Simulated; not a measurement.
**SiS2, one cell by several methods**

```
CELL_PARAMETERS angstrom
-2.71000 2.71000 4.35900
2.71000 -2.71000 4.35900
2.71000 2.71000 -4.35900
ATOMIC_POSITIONS crystal
Si 0.00000 0.00000 0.00000
Si 0.75000 0.25000 0.50000
S 0.37500 0.35220 0.47720
S 0.64780 0.12500 0.02280
S 0.87500 0.89780 0.52280
S 0.10220 0.62500 0.97720
```

Atom numbers follow the list: Si1, Si2, S3, S4, S5, S6.

The cell is COD entry 1528804, as deposited and not checked against the literature; nothing was relaxed.

Methods: DFT, PBE, PAW with the program's default frozen-core files, scalar-relativistic; DFT, PBE, all-electron PAW with datasets made for the crystal, scalar-relativistic; DFT, PBE, all-electron LAPW, scalar-relativistic.

For PAW: a Γ-centred 5×5×6 k mesh, Fermi–Dirac smearing of 0.03 eV, cutoff 420 eV, no spin polarisation; this mesh doesn't keep the crystal's whole symmetry, which leaves small spurious terms. The crystal-made all-electron datasets (AE datasets) take a cutoff of 260 eV at this cell. LAPW targets a basis error of 1 meV/atom. The runs share mesh, smearing and spin set-up. Plane-wave (PAW) pressures include the program's estimate of the Pulay term.

Stress and pressure are positive in compression.

Levels count from the top of the valence band.

```json
{"quantity": "pressure (GPa)", "PAW": "3.41", "AE datasets": "3.44", "LAPW": "3.44"}
{"quantity": "stress xx (GPa)", "PAW": "3.60", "AE datasets": "3.62", "LAPW": "3.63"}
{"quantity": "stress zz (GPa)", "PAW": "3.05", "AE datasets": "3.07", "LAPW": "3.07"}
{"quantity": "force on S3, x (eV/Å)", "PAW": "0.229", "AE datasets": "0.232", "LAPW": "0.232"}
{"quantity": "band gap (eV)", "PAW": "2.970", "AE datasets": "2.972", "LAPW": "2.972"}
{"quantity": "highest filled level at Γ (eV)", "PAW": "-0.125", "AE datasets": "-0.124", "LAPW": "-0.124"}
{"quantity": "lowest empty level at Γ (eV)", "PAW": "2.970", "AE datasets": "2.972", "LAPW": "2.972"}
{"quantity": "highest filled level at P (eV)", "PAW": "-0.505", "AE datasets": "-0.505", "LAPW": "-0.505"}
{"quantity": "lowest empty level at P (eV)", "PAW": "3.929", "AE datasets": "3.932", "LAPW": "3.932"}
{"quantity": "highest filled level at X (eV)", "PAW": "-0.188", "AE datasets": "-0.188", "LAPW": "-0.188"}
{"quantity": "lowest empty level at X (eV)", "PAW": "3.784", "AE datasets": "3.786", "LAPW": "3.786"}
```

PAW's pressure differs from the LAPW value by -0.03 GPa.

Time and hardware: 3 timed runs behind this (inputs of 6 atoms) took 25 to 46 s of wall time each, on 2 threads (processor not recorded). The program was a development build.
